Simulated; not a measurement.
CaSi2: strain energy, fitted

CaSi2, P-3m1, a = 3.894 Å, c = 4.929 Å. The structure is a COD entry; whether it is the stable form wasn't checked. The program: PBE, PAW, 420 eV, Γ-centred 12×12×8 mesh on 3 atoms, Gaussian smearing 0.10 eV; no spin polarisation. Series: biaxial strain in the a-b plane, c and atoms relaxed; x is the strain in per cent. y is the free energy over the unstrained cell, V0 = 21.575 Å³/atom.

| x (%) | y (meV/atom) |
| --- | --- |
| -3.0 | ? |
| -2.0 | 9.10 |
| -1.0 | 2.08 |
| 0.0 | 0.00 |
| 1.0 | 2.55 |
| 2.0 | 9.31 |
| 3.0 | 19.55 |

Fit y = c2 x² + c3 x³ to the other rows, turn c2 into a modulus, and predict the missing energy.

Least squares on the rows shown. y = 2.2545 x² − 0.020774 x³. In eV per unit strain² c2 is 22.55; M is the biaxial modulus (E = M V0 ε²): 22.55 × 160.2 / (21.575) = 167 GPa. With a term in x⁴ added, the coefficient of x² becomes 2.424, 8 % more, which shows how far this figure hangs on the form. At x = -3.0 the fit asked for gives 20.85 meV/atom. The run gave 21.11 meV/atom, so the fit is 0.26 meV/atom too low, within the rms miss on the fitted rows (0.28 meV/atom).

Wall-clock times with 3 atoms in the input, where recorded: PBE single point, 5 s; PBE cell relaxation (6 runs), 17 to 27 s each. They ran on one thread (processor not recorded). Each time covers all that its run computed. The program was a development build.
